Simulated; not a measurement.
**CaIrO3: the effect of functional**

Crystal: CaIrO3.

```
Ir Ca O
1.0
     1.57330   -4.93450    0.00000
     1.57330    4.93450    0.00000
     0.00000    0.00000    7.30190
Ir Ca O
2 2 6
Direct
  0.00000 0.00000 0.00000
  0.00000 0.00000 0.50000
  0.75020 0.24980 0.25000
  0.24980 0.75020 0.75000
  0.62760 0.37240 0.55050
  0.37240 0.62760 0.05050
  0.37240 0.62760 0.44950
  0.62760 0.37240 0.94950
  0.07560 0.92440 0.25000
  0.92440 0.07560 0.75000
```

Alike in all runs:

```yaml
Program: an electronic-structure code
Task: projected density of states
Potentials_or_basis: built-in PAW
k_mesh: 9 × 9 × 4
Occupations: fermi-dirac, width 0.05 eV
Spin: no spin polarisation
```

**Question.** One run gave: pressure -4.0 GPa; largest force 0.31 eV/Å. Which functional did it use?
A. LDA
B. r2SCAN
C. PBEsol

**Answer.** C.

```csv
functional,cutoff,pressure (GPa),largest force (eV/Å)
LDA,420 eV (not typed: the program's choice for these potentials),-10.0,0.49
PBEsol,420 eV (not typed: the program's choice for these potentials),-4.0,0.31
r2SCAN,500 eV (not typed: the program's choice for these potentials),-1.6,0.21
```

Caveats: the PAW data sets come from PBE, with cores solved anew for the run's functional, which leaves a small shift of forces and pressure.

Time and hardware: 3 timed runs behind this (inputs of 10 atoms) needed 32 to 56 s of wall time each, on 4 threads of Arm Neoverse V1. Launch command: `dft run input.yaml --threads 4 --pin off --max-ram 11264MiB --backend cpu --events-out ev --progress --plain --runs-dir out`. The hosts were shared, so the times are rough. The program was a development build.
